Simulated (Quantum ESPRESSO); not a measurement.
CdCl2 under changes of volume

One of the cells (24.903 Å³/atom); the others are scaled copies at fixed shape and fractional positions:

```
Cd Cl
1.0
     1.92500    1.11140    5.82000
    -1.92500    1.11140    5.82000
     0.00000   -2.22280    5.82000
Cd Cl
1 2
Direct
  0.00000 0.00000 0.00000
  0.75000 0.75000 0.75000
  0.25000 0.25000 0.25000
```

- Program: Quantum ESPRESSO 7.5
- Functional: LDA
- Potentials or basis: GBRV 1.5 LDA
- Cutoff: 612 eV
- Density cutoff: 4898 eV
- k mesh: 8 × 8 × 8
- Occupations: fermi-dirac, width 0.05 eV
- Spin: no spin polarisation

| volume (Å³/atom) | energy over the lowest point (meV/atom) | pressure (GPa) | gap on the mesh (eV) |
| --- | --- | --- | --- |
| 23.409 | 0.00 | -0.2 | 3.28 |
| 23.907 | 2.34 | -1.4 | 3.20 |
| 24.405 | 8.17 | -2.4 | 3.13 |
| 24.903 | 17.10 | -3.4 | 3.06 |
| 25.401 | 28.76 | -4.2 | 2.99 |
| 25.899 | 42.82 | -4.9 | 2.92 |
| 26.397 | ? | ? | ? |

**Question.** What does the run at 26.397 Å³/atom give?

**Answer.** Energy over the lowest point 59.00 meV/atom; pressure -5.5 GPa; gap on the mesh 2.86 eV.

Worked out: A Birch-Murnaghan fit of order 3 (a polynomial in V^(-2/3)) to the other rows has its minimum at 23.35 Å³/atom, just outside them, with B0 = V·E''(V) = 61 GPa and B' = 4.8 at fixed shape and positions, which overstates the stiffness. It gives 59.01 meV/atom at 26.397 Å³/atom, against the run's 59.00, and -dE/dV = -5.5 GPa, against -5.5. A straight line through the other rows of the gap, of slope -3.53 eV per unit of ln V, extrapolates to 2.85 eV, against the run's 2.86.

Energies are extrapolated to zero smearing.

A mesh can miss the band edges. Spin-orbit coupling on Cd is left out.

Timing: 7 timed runs behind this (LDA single point; inputs of 3 atoms) needed 62 to 75 s of wall time each (median 72 s), on 2 MPI ranks of Intel Xeon Platinum 8259CL (Skylake/Cascade Lake). Launch command: `OMP_NUM_THREADS=1 mpirun -n 2 pw.x -nk 2 -in pw.in > pw.out`. The hosts were shared with other jobs.
